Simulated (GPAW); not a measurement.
Crystal: As.

```
As
1.0
     2.70368    0.00000    0.00000
     0.00000    2.70368    0.00000
     0.00000    0.00000    2.70368
As
1
Direct
  0.50000 0.50000 0.50000
```

This isn't the form of As at room conditions, which is rhombohedral.

| Property | Result |
| --- | --- |
| Program | GPAW 26.7.0 |
| Task | relaxation of cell and atoms |
| Functional | revPBE |
| Potentials or basis | the program's PAW data sets (release 1.2.1) made for this functional |
| Cutoff | 600 eV |
| Basis | pw |
| k mesh | 10 × 10 × 10 |
| Occupations | fermi-dirac, width 0.05 eV |
| Spin | no spin polarisation |

At the start: pressure 3.4 GPa; volume 19.76 Å³/atom.

Q: How do energy, volume and symmetry change on relaxing?

A: Over 3 steps the energy falls by 8.5 meV/atom and the volume is 20.56 Å³/atom (+4.0 %); space group Pm-3m (No. 221, to 0.05 Å).

Step by step:
```csv
step,energy change (eV),largest force (eV/Å),pressure (GPa),volume (Å³)
1,0.0000,0.0000,3.42,19.76
2,-0.0059,0.0000,1.81,20.12
3,-0.0085,0.0000,0.08,20.56
```

Final structure:
```cif
data_structure
_symmetry_space_group_name_H-M 'P 1'
_symmetry_Int_Tables_number 1
_cell_length_a 2.7394
_cell_length_b 2.7394
_cell_length_c 2.7394
_cell_angle_alpha 90.000
_cell_angle_beta 90.000
_cell_angle_gamma 90.000
_cell_volume 20.56
loop_
_atom_site_label
_atom_site_type_symbol
_atom_site_fract_x
_atom_site_fract_y
_atom_site_fract_z
_atom_site_occupancy
As1 As 0.50000 0.50000 0.50000 1
```

Caveat: the real-space grid changes only in steps as the cell moves.

Time and hardware: the revPBE cell relaxation behind this needed 11 s on one thread of Arm Neoverse V2. The host was shared, so the time is rough.
